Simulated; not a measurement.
The cell is COD entry 2311052, as deposited and not checked against the literature; nothing was relaxed.

BaSn: DFT, PBE, all-electron LAPW, scalar-relativistic.

Command: `dft run input.yaml --threads 1 --pin off --max-ram 4096MiB --backend cpu --events-out ev --progress --plain --runs-dir out` The run took 3.6 min on 1 thread of Arm Neoverse V1, with other jobs on the host, peak memory 0.88 GiB.

```yaml
crystal:
  lattice:
    - [2.655, -6.2425, 0.0]
    - [2.655, 6.2425, 0.0]
    - [0.0, 0.0, 4.65]
  atoms:
    - { symbol: Ba, position: [0.868, 0.132, 0.75] }
    - { symbol: Ba, position: [0.132, 0.868, 0.25] }
    - { symbol: Sn, position: [0.575, 0.425, 0.75] }
    - { symbol: Sn, position: [0.425, 0.575, 0.25] }
kpoints:
  mp_grid: { grid: [7, 7, 7] }
  band_path:
    path:
      - [0.0, 0.0, 0.0]
      - [-0.5, 0.5, 0.0]
      - [-0.2952222282, 0.7047777718, 0.0]
      - [0.2952222282, 0.2952222282, 0.0]
      - [0.0, 0.0, 0.0]
      - [0.0, 0.0, 0.5]
      - [0.2952222282, 0.2952222282, 0.5]
      - [-0.2952222282, 0.7047777718, 0.5]
      - [-0.5, 0.5, 0.5]
    npoints: 14
scf:
  occupations: { method: fermi_dirac, width: 0.05 }
hamiltonian:
  xc: pbe
  pseudopotentials: { kind: all_electron, lapw: { basis_error: 0.0005 } }
output:
  forces: true
  stress: true
  eigenvalues: true
  populations: true
  dos: { projected: true, de: 0.2, e_range: [-14, 8] }
```

Output:

```
Ba: projections on atomic orbitals take those of the free atom 1s2 2s2 2p6 3s2 3p6 3d10 4s2 4p6 4d10 5s2 5p6 6s2, of charge +0.00 (hamiltonian.pseudopotentials.projection_atoms)
Sn: projections on atomic orbitals take those of the free atom 1s2 2s2 2p6 3s2 3p6 3d10 4s2 4p6 4d10 5s2 5p2, of charge +0.00 (hamiltonian.pseudopotentials.projection_atoms)
LAPW: plane waves up to 7.871 Å⁻¹, error target 5.0e-4 eV per atom; small_component_spin mean_spin; Sn in spheres of 1.493 Å, 22 of its electrons in bands, Dirac shells []; Ba in spheres of 1.493 Å, 28 of its electrons in bands, Dirac shells []
Engine: dft
Pseudopotentials: kind: all_electron
Pseudopotential: Ba, LAPW, valence charge 28, Koelling and Harmon's equation, gaussian nucleus
Pseudopotential: Sn, LAPW, valence charge 22, Koelling and Harmon's equation, gaussian nucleus
Functional definition: PBE
  parameter kappa = 0.804
  parameter beta = 0.06672455060314922
  exchange = pbe_x(kappa = kappa, mu = beta*pi^2/3)
  correlation = pbe_c(beta = beta)
Crystal: 4 atoms, lattice volume = 154.137 Å³
Basis set: ecut = 236.00882443706465 eV, 1287 PW (Γ), FFT grids on a1+a2, a2, a3, exchange–correlation at level 2
Bands: 60, of which v1, the nominal top of the filled ones, is band 50 counted from 1 (49 counted from 0)
Symmetry: 8 space group operations
Space group: Cmcm (ITA 63), of the structure as read, at distance tolerance 5.4e-5 Å
k-points: 64 of 343
Non-local potential: Ba, projectors of the file, none
Non-local potential: Sn, projectors of the file, none
Initial density: superposition of atomic densities (chi_scale 0.1, normalization cell, long waves kept (reshape's long-wave potential 0.01 eV rms))
Initial wavefunctions: plane waves of lowest kinetic energy (no species holds an atomic orbital)
Functional: x = pbe(κ = 0.804, μ = 0.2195149727645171), c = pbe(β = 0.06672455060314922)
iter 1 solved again at ethr=1.16e-3 eV; its pass at ethr=1.00e-1 eV (dr2=1.16e0 eV) is discarded
SCF iter   1: F=—  HF=-778926.530369 eV  |F-HF|=—  |Δ(HF+E_count)|=         —  Δρ=1.36e-2  dr2=1.16e0  ethr=1.16e-3  ⟨swp⟩=2.0  Hψ=24578  notcnv=0
preconditioner: auto → Kerker (q_TF=auto, 2.538 Å⁻¹)  [metal: Δε(μ)=0.039 eV  Ē_g=11.170 eV  σ=0.050 eV  W_gap=0.19  n_scr=40 (ndim 8)  ℏωp=14.7 eV  f_vac=0.000  D(μ)=1.17/eV (n_scr^D=2)]
SCF iter   2: F=—  HF=-778926.456276 eV  |F-HF|=—  |Δ(HF+E_count)|=   7.41e-2  Δρ=1.11e-2  dr2=9.04e-1  ethr=1.16e-3  ⟨swp⟩=2.0  Hψ=12275  notcnv=0
SCF iter   3: F=—  HF=-778926.343008 eV  |F-HF|=—  |Δ(HF+E_count)|=   1.13e-1  Δρ=4.87e-3  dr2=1.95e-1  ethr=9.04e-4  ⟨swp⟩=3.0  Hψ=12149  notcnv=0
iter 4 solved again at ethr=1.88e-5 eV; its pass at ethr=1.95e-4 eV (dr2=1.88e-2 eV) is discarded
SCF iter   4: F=—  HF=-778926.281021 eV  |F-HF|=—  |Δ(HF+E_count)|=   6.20e-2  Δρ=1.99e-3  dr2=1.87e-2  ethr=1.88e-5  ⟨swp⟩=2.0  Hψ=20263  notcnv=0
SCF iter   5: F=—  HF=-778926.284363 eV  |F-HF|=—  |Δ(HF+E_count)|=         —  Δρ=9.95e-4  dr2=4.17e-3  ethr=1.87e-5  ⟨swp⟩=3.0  Hψ=12059  notcnv=0
the basis was enlarged: its passes take 598.3 KiB over the memory plan, 1 of 1 planned eigensolver slots
SCF iter   6: F=—  HF=-778926.284060 eV  |F-HF|=—  |Δ(HF+E_count)|=   3.03e-4  Δρ=5.23e-4  dr2=1.32e-3  ethr=4.17e-6  ⟨swp⟩=3.0  Hψ=11854  notcnv=0
SCF iter   7: F=—  HF=-778926.284360 eV  |F-HF|=—  |Δ(HF+E_count)|=   3.00e-4  Δρ=2.65e-4  dr2=3.60e-4  ethr=1.32e-6  ⟨swp⟩=3.0  Hψ=11974  notcnv=0
SCF iter   8: F=—  HF=-778926.284335 eV  |F-HF|=—  |Δ(HF+E_count)|=   2.47e-5  Δρ=6.98e-5  dr2=1.86e-5  ethr=3.60e-7  ⟨swp⟩=3.0  Hψ=12074  notcnv=0
SCF iter   9: F=—  HF=-778926.284336 eV  |F-HF|=—  |Δ(HF+E_count)|=   1.30e-6  Δρ=2.72e-5  dr2=3.07e-6  ethr=1.86e-8  ⟨swp⟩=3.0  Hψ=11985  notcnv=0
SCF iter  10: F=—  HF=-778926.284336 eV  |F-HF|=—  |Δ(HF+E_count)|=   1.71e-7  Δρ=9.34e-6  dr2=3.89e-7  ethr=3.07e-9  ⟨swp⟩=3.0  Hψ=12038  notcnv=0
SCF iter  11: F=-778926.284336 eV  HF=-778926.284336 eV  |F-HF|=3.49e-8  |Δ(HF+E_count)|=   2.08e-7  Δρ=5.46e-6  dr2=5.97e-8  ethr=3.89e-10  ⟨swp⟩=3.0  Hψ=12009  notcnv=0
SCF 1 converged in 11 iterations: F = -778926.284336 eV  dr2 = 5.97e-8
NSCF: frozen V_eff on 113 k-points
SCF converged after 11 iterations
Free energy (F): -778926.284336 eV
Harris-Foulkes:  -778926.284336 eV  (|F-HF|=3.49e-8)
Internal energy: -778926.273636 eV  (E = F + TS)
E sigma→0 (E₀):  -778926.278986 eV
Entropy (-TS):   -0.010700 eV (-2.675 meV/atom)
Fermi energy:    11.249782 eV
--- Per-component energies (eV) ---
  E_band       = -5882.381846
  E_kinetic    = 825325.865326
  E_xc         = -19784.678210
  E_electrostatic = -1584467.460751  (all electrons and nuclei)
  E_smearing   = -0.010700  (= −TS)
  E_closure    = 0.000000  (closes the sum)
  E_atoms      = -778912.020832  (free atoms, spherical and without spin; not in F)
  Σ components = -778926.284336   (vs F -778926.284336, Δ=0.00e0)
  Basis errors (estimates in eV, not in F): energy 1.8e-4 per atom: plane waves 1.6e-4 (8.4e-5 summed), levels above the bands 4.9e-38, relativity 1.9e-8, radial functions 1.9e-5, core shells 6.0e-9; eigenvalues (radial functions only) 3.5e-6; not estimated: angular momenta, meshes, grids; target (lapw.basis_error) 5.0e-4; muffin-tin radii Sn 1.493 Å, Ba 1.493 Å
--- Forces (eV/Å), atoms counted from 1 ---
  atom   1  Ba     0.00000000     0.16194784     0.00000000
  atom   2  Ba     0.00000000    -0.16194784     0.00000000
  atom   3  Sn     0.00000000     0.03343819     0.00000000
  atom   4  Sn     0.00000000    -0.03343819     0.00000000
  max |Σ_I F_I| component: 0.00e0 eV/Å
--- Stress (GPa, compression-positive) ---
        1.366240       0.000000       0.000000
        0.000000       1.359417       0.000000
        0.000000       0.000000       1.576800
  P = ⅓ Tr σ = 1.4342 GPa (14.342 kbar)
--- Band table (eV; the first three rows and the last of 64) ---
  k-point 0: bands = ["-226.9748", "-226.9748", "-164.1009", "-164.1009", "-164.0936", "-164.0936", "-164.0875", "-164.0875", "-117.7194", "-117.7189", "-73.5387", "-73.5326", "-73.5097", "-73.5060", "-73.4518", "-73.4511", "-72.8785", "-72.8785", "-72.8774", "-72.8774", "-72.8770", "-72.8770", "-72.8659", "-72.8659", "-72.8635", "-72.8635", "-17.0732", "-17.0045", "-9.9247", "-9.8327", "-9.7617", "-9.7616", "-9.7097", "-9.6805", "-9.6730", "-9.6603", "-9.6227", "-9.6189", "-2.6190", "-2.3013", "-2.2967", "-2.2962", "-2.0855", "-2.0666", "2.5897", "5.7746", "9.6676", "9.8218", "10.2076", "10.9552", "11.8903", "12.3839", "12.9962", "13.1700", "13.9059", "14.0480", "14.1511", "14.5138", "14.6657", "14.7520"]
  k-point 1: bands = ["-226.9748", "-226.9748", "-164.1009", "-164.1009", "-164.0936", "-164.0936", "-164.0875", "-164.0875", "-117.7194", "-117.7189", "-73.5384", "-73.5329", "-73.5095", "-73.5062", "-73.4517", "-73.4511", "-72.8785", "-72.8785", "-72.8774", "-72.8774", "-72.8770", "-72.8770", "-72.8659", "-72.8659", "-72.8635", "-72.8635", "-17.0681", "-17.0062", "-9.9197", "-9.8209", "-9.7708", "-9.7619", "-9.7168", "-9.6853", "-9.6686", "-9.6588", "-9.6236", "-9.6199", "-2.5944", "-2.3370", "-2.2886", "-2.2884", "-2.1199", "-2.1033", "2.7516", "5.7434", "9.3089", "9.7692", "9.8009", "11.3764", "11.7017", "12.2200", "12.7471", "12.9824", "13.8512", "14.2151", "14.3130", "14.6833", "15.2635", "15.9274"]
  k-point 2: bands = ["-226.9748", "-226.9748", "-164.1009", "-164.1009", "-164.0936", "-164.0936", "-164.0875", "-164.0875", "-117.7193", "-117.7190", "-73.5377", "-73.5339", "-73.5088", "-73.5066", "-73.4516", "-73.4512", "-72.8785", "-72.8785", "-72.8774", "-72.8774", "-72.8770", "-72.8770", "-72.8659", "-72.8659", "-72.8635", "-72.8635", "-17.0548", "-17.0119", "-9.9028", "-9.7974", "-9.7911", "-9.7609", "-9.7311", "-9.6986", "-9.6612", "-9.6558", "-9.6259", "-9.6224", "-2.5318", "-2.4103", "-2.2706", "-2.2702", "-2.2325", "-2.1577", "3.2111", "5.4506", "8.6486", "9.6881", "9.9897", "10.5952", "11.2968", "11.9565", "12.9996", "13.0906", "14.4637", "14.6666", "14.6679", "15.0464", "16.1388", "16.3784"]
  k-point 63: bands = ["-226.9748", "-226.9748", "-164.1009", "-164.1009", "-164.0936", "-164.0936", "-164.0875", "-164.0875", "-117.7192", "-117.7191", "-73.5365", "-73.5352", "-73.5080", "-73.5072", "-73.4515", "-73.4513", "-72.8785", "-72.8785", "-72.8774", "-72.8774", "-72.8770", "-72.8770", "-72.8659", "-72.8659", "-72.8635", "-72.8635", "-17.0337", "-17.0266", "-9.8729", "-9.8349", "-9.7555", "-9.7553", "-9.7449", "-9.7217", "-9.6564", "-9.6544", "-9.6271", "-9.6254", "-2.6367", "-2.6083", "-2.2824", "-2.2354", "-2.1248", "-2.0959", "4.0638", "4.8774", "8.2795", "8.9862", "10.0433", "10.3158", "11.7377", "12.0158", "13.0698", "13.2975", "13.6607", "13.6713", "14.7171", "15.1247", "15.6712", "16.3468"]
--- Löwdin populations: 4 sites ---
  site symbol       q [e]
     0     Ba     54.4199
     1     Ba     54.4199
     2     Sn     51.1898
     3     Sn     51.1898
  spilling = 0.003682 (of n_electrons = 212.000000)
```

populations.tsv:

```
# site	symbol	l	j	q
# orbitals = lowdin
# n_electrons = 212.000000
# spilling = 0.003682
# projection_atom_Ba: 1s2 2s2 2p6 3s2 3p6 3d10 4s2 4p6 4d10 5s2 5p6 6s2
# projection_atom_Sn: 1s2 2s2 2p6 3s2 3p6 3d10 4s2 4p6 4d10 5s2 5p2
0	Ba	0_1S	-	2.000000
0	Ba	0_2S	-	1.999988
0	Ba	0_3S	-	1.999827
0	Ba	0_4S	-	1.998016
0	Ba	0_5S	-	1.965507
0	Ba	0_6S	-	0.488751
0	Ba	1_2P	-	6.000000
0	Ba	1_3P	-	5.999998
0	Ba	1_4P	-	5.999843
0	Ba	1_5P	-	5.967995
0	Ba	2_3D	-	10.000000
0	Ba	2_4D	-	9.999958
1	Ba	0_1S	-	2.000000
1	Ba	0_2S	-	1.999988
1	Ba	0_3S	-	1.999827
1	Ba	0_4S	-	1.998016
1	Ba	0_5S	-	1.965507
1	Ba	0_6S	-	0.488751
1	Ba	1_2P	-	6.000000
1	Ba	1_3P	-	5.999998
1	Ba	1_4P	-	5.999843
1	Ba	1_5P	-	5.967995
1	Ba	2_3D	-	10.000000
1	Ba	2_4D	-	9.999958
2	Sn	0_1S	-	1.999999
2	Sn	0_2S	-	1.999963
2	Sn	0_3S	-	1.999438
2	Sn	0_4S	-	1.992431
2	Sn	0_5S	-	1.649194
2	Sn	1_2P	-	6.000000
2	Sn	1_3P	-	5.999976
2	Sn	1_4P	-	5.997403
2	Sn	1_5P	-	3.555731
2	Sn	2_3D	-	10.000000
2	Sn	2_4D	-	9.995708
3	Sn	0_1S	-	1.999999
3	Sn	0_2S	-	1.999963
3	Sn	0_3S	-	1.999438
3	Sn	0_4S	-	1.992431
3	Sn	0_5S	-	1.649194
3	Sn	1_2P	-	6.000000
3	Sn	1_3P	-	5.999976
3	Sn	1_4P	-	5.997403
3	Sn	1_5P	-	3.555731
3	Sn	2_3D	-	10.000000
3	Sn	2_4D	-	9.995708
```
